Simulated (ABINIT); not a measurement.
Runs of ABINIT 10.8.3 (patched build) on Ir. The structure is cubic, space group Fm-3m (No. 225). Conventional cell: a = 3.831 Å, b = 3.831 Å, c = 3.831 Å, α = 90.00°, β = 90.00°, γ = 90.00°. Ir (site symmetry m-3m) is surrounded by 12 Ir at 2.71 Å. 

```csv
task,level,potentials or basis,spin,cutoff (eV),fine-grid cutoff,gap on the mesh (eV),pressure (GPa),V0 of scaled cells (Å³/atom),B0 (GPa)
equation of state,PBE,JTH PAW PBE v2.0,off,626,1224.51 eV,-,-,14.47,354
band structure,BLYP,JTH PAW PBE v2.0,"SOC, no magnetisation",463,925.187 eV,none,31.3,-,-
equation of state,PBE,JTH PAW PBE v2.0,off,463,925.187 eV,-,-,(d),352
equation of state,PBE,SG15 NC PBE v1.2,off,925,-,-,-,14.46,350
equation of state,PBEsol,JTH PAW PBE v2.0,off,463,925.187 eV,-,-,14.07,(c)
equation of state,SOGGA,JTH PAW PBE v2.0,off,463,925.187 eV,-,-,13.93,406
band structure,SOGGA,JTH PAW PBE v2.0,off,463,925.187 eV,none,(b),-,-
equation of state,LDA-PZ,JTH PAW LDA v2.0,off,463,925.187 eV,-,-,(a),407
```

Alike in all rows: cell as given; k mesh 12 × 12 × 12; smearing fermi-dirac 0.05 eV.

Problem. Estimate the missing entries.

Solution. (a) 13.82; (b) -4.0; (c) 390; (d) 14.48.

Caveats: pressures at fixed basis lie under the slope of the energies (some runs); the atomic spheres overlap (some runs); the PAW data sets were made with another functional, which shifts forces and pressure a little (some runs); the pressure on the cell as given is tens of GPa (some runs); spin-orbit coupling is left out, which moves the levels of the heavy elements (some runs).

A k mesh can miss the band edges, and rows without SOC leave out spin-orbit coupling on Ir.

A gap of «none» marks a metal or a gap under the smearing width.

Wall times: SOGGA band structure, 20 s; LDA-PZ equation of state, 40 s; PBEsol equation of state, 56 s; SOGGA equation of state, 65 s; PBE equation of state (3 runs), 47 s to 2.4 min each; BLYP band structure with spin-orbit coupling, 95 s. They ran on one thread of Arm Neoverse V1. Launch command: `abinit run.abi > log 2>&1`. Each time covers all that its run computed. The hosts were shared, so the times are rough.
